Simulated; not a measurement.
# WO₃: Quadrupolar parameters

The cell is a computed structure from the Materials Project (it need not be an observed phase), taken as it stands.

```yaml
crystal:
  lattice:
    - [7.67760, 0.00000, 0.00000]
    - [0.00000, 7.76418, 0.00000]
    - [0.00000, 0.00000, 7.73375]
  atoms:
    - { symbol: W, position: [0.75131, 0.76504, 0.48453] }
    - { symbol: W, position: [0.25131, 0.73496, 0.51547] }
    - { symbol: W, position: [0.74869, 0.73496, 0.98453] }
    - { symbol: W, position: [0.24869, 0.76504, 0.01547] }
    - { symbol: W, position: [0.24869, 0.23496, 0.51547] }
    - { symbol: W, position: [0.74869, 0.26504, 0.48453] }
    - { symbol: W, position: [0.25131, 0.26504, 0.01547] }
    - { symbol: W, position: [0.75131, 0.23496, 0.98453] }
    - { symbol: O, position: [0.75808, 0.50340, 0.49447] }
    - { symbol: O, position: [0.25807, 0.99660, 0.50553] }
    - { symbol: O, position: [0.74192, 0.99660, 0.99447] }
    - { symbol: O, position: [0.24193, 0.50340, 0.00553] }
    - { symbol: O, position: [0.24193, 0.49660, 0.50553] }
    - { symbol: O, position: [0.74192, 0.00340, 0.49447] }
    - { symbol: O, position: [0.25807, 0.00340, 0.00553] }
    - { symbol: O, position: [0.75808, 0.49660, 0.99447] }
    - { symbol: O, position: [0.50006, 0.25802, 0.98484] }
    - { symbol: O, position: [0.00006, 0.24198, 0.01516] }
    - { symbol: O, position: [0.99994, 0.24198, 0.48484] }
    - { symbol: O, position: [0.49994, 0.25802, 0.51516] }
    - { symbol: O, position: [0.49994, 0.74198, 0.01516] }
    - { symbol: O, position: [0.99994, 0.75802, 0.98484] }
    - { symbol: O, position: [0.00006, 0.75802, 0.51516] }
    - { symbol: O, position: [0.50006, 0.74198, 0.48484] }
    - { symbol: O, position: [0.76537, 0.75122, 0.24453] }
    - { symbol: O, position: [0.26537, 0.25122, 0.25547] }
    - { symbol: O, position: [0.73463, 0.25122, 0.24453] }
    - { symbol: O, position: [0.23463, 0.24878, 0.75547] }
    - { symbol: O, position: [0.23463, 0.75122, 0.25547] }
    - { symbol: O, position: [0.73463, 0.74878, 0.74453] }
    - { symbol: O, position: [0.26537, 0.74878, 0.75547] }
    - { symbol: O, position: [0.76537, 0.24878, 0.74453] }
```

Sites (sets of like atoms) are named by element and the number of their first atom in this list.

All values are calculated (DFT, PBE, plane waves and PAW, scalar-relativistic, 420 eV cutoff, Γ-centred 3×3×3 k-points, Fermi–Dirac smearing 0.02 eV), not measured.

C_Q = eQV_zz/h, which is 24.18 MHz for Q = 1 b and V_zz = 10²¹ V/m²; η = (V_xx − V_yy)/V_zz. Directions are in the Cartesian axes of the cell vectors above, for the atom listed; none is given where the gradient is under 0.02 or η is above 0.95.

**Question.** Give the quadrupolar parameters of the distinct sites.

**Answer.** 

| site | first atom | first shell | V_zz (10²¹ V/m²) | η | direction of V_zz (x, y, z) |
| --- | --- | --- | --- | --- | --- |
| W | 1 | 6 O at 1.85–2.03 Å | 3.70 | 0.68 | 0.05 0.80 -0.59 |
| O9 | 9 | 2 W at 1.85–2.03 Å, angle 174° | 3.63 | 0.09 | -0.03 1.00 -0.05 |
| O17 | 17 | 2 W at 1.93–1.94 Å, angle 172° | 4.62 | 0.03 | 0.99 0.09 0.09 |
| O25 | 25 | 2 W at 1.86–2.02 Å, angle 173° | 3.83 | 0.15 | 0.02 -0.09 1.00 |

At O9 and O25 V_zz points along the line of its two bonds (within 9°) in each case.

At this cell the PBE pressure is -6 GPa, so with PBE the cell would shrink if it were relaxed. The entry's cell may itself be off. The largest force is 1.1 eV/Å, so the atoms aren't at the calculated equilibrium and relaxing them would move these values. Without spin–orbit coupling the gradients at and beside W can be off by some per cent, at some sites by more.

Hardware: 1 thread of Arm Neoverse V2 (aarch64; 8 cores open to the job, memory cap 2.5 GiB, no GPU), a shared host with a load of 0.3 a core. Wall time 52 s, CPU time 52 s, peak memory 0.98 GiB.
